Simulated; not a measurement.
Input and command of a plane-wave DFT calculation:

```yaml
crystal:
  lattice:
    - [3.9048717342, 0.0, -0.0305364022]
    - [0.0, 3.7869771882, 0.0]
    - [-1.9026846278, 0.0, 6.4196631975]
  atoms:
    - { symbol: Sb, position: [0.6478653243, 0.0, 0.79574534] }
    - { symbol: Sb, position: [0.3521346757, 0.0, 0.20425466] }
    - { symbol: O, position: [0.6523793067, 0.5, 0.8048148773] }
    - { symbol: O, position: [0.3476206933, 0.5, 0.1951851227] }
    - { symbol: O, position: [0.1875030416, 0.0, 0.8750117989] }
    - { symbol: O, position: [0.8124969584, 0.0, 0.1249882011] }
    - { symbol: O, position: [0.5, 0.0, 0.5] }
basis:
  ecutwfc: 500
kpoints:
  mp_grid: { grid: [10, 10, 10] }
hamiltonian:
  xc: r2scan
scf:
  occupations: { method: gaussian, width: 0.01 }
output:
  forces: true
  stress: true
  eigenvalues: true
  write_density: true
  write_potential: true
  elf: true
  volumetric_format: npy
relax:
  adjacent_minimum: "off"
  f_tol: 0.01
  max_steps: 60
  cell: { stress_tol: 0.1 }
```

```bash
dft run input.yaml --threads 2 --pin off --max-ram 5120MiB --backend cpu --events-out ev --progress --plain --runs-dir out
```

Processor: Intel(R) Xeon(R) 6975P-C (Granite Rapids), 2 threads, on a host shared with other jobs.

Q: How long does it run, and how much memory does it take?

A: About 90 s on 2 threads of Intel(R) Xeon(R) 6975P-C (Granite Rapids), with other jobs on the host, peak memory 1.4 GiB. It solves 37 bands at 312 k points (the mesh reduced by symmetry) with about 2381 plane waves (on the last cell), in 17 SCF iterations over 3 ionic steps.
